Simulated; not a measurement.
ZrBr (R-3m)

Theory: DFT PBE+D3(BJ), scalar-relativistic, plane waves, PAW.

Cutoff 420 eV; k points 15×15×15 on the computed 4-atom cell (Γ-centred); Gaussian smearing, width 0.10 eV; no spin polarisation.

The structure is relaxed at this level of theory with its symmetry kept. Whether it is the stable form of this composition wasn't checked.

```
Zr Br
1.0
     1.74317    1.00642    9.33356
    -1.74317    1.00642    9.33356
     0.00000   -2.01284    9.33356
Zr Br
2 2
Direct
  0.20837 0.20837 0.20837
  0.79163 0.79163 0.79163
  0.39079 0.39079 0.39079
  0.60921 0.60921 0.60921
```

Q: Density of states at the Fermi level?

A: 0.24 states/eV per cell (so small that it hangs on the mesh: a semimetal, or crossings between mesh points).

Q: Löwdin character within 0.5 eV of the Fermi level?

A: Zr 4d 92 %.

Q: Bader charges (e)?

A: Zr (2 in the cell) 0.64, Br (2 in the cell) -0.64.

Timing: 9 of the runs behind this (inputs of 4 atoms) needed 1.7 to 3.2 min of wall time each (median 2.4 min), on one thread of Arm Neoverse V1 (where recorded). Some hosts were shared with other jobs. The program was a development build.
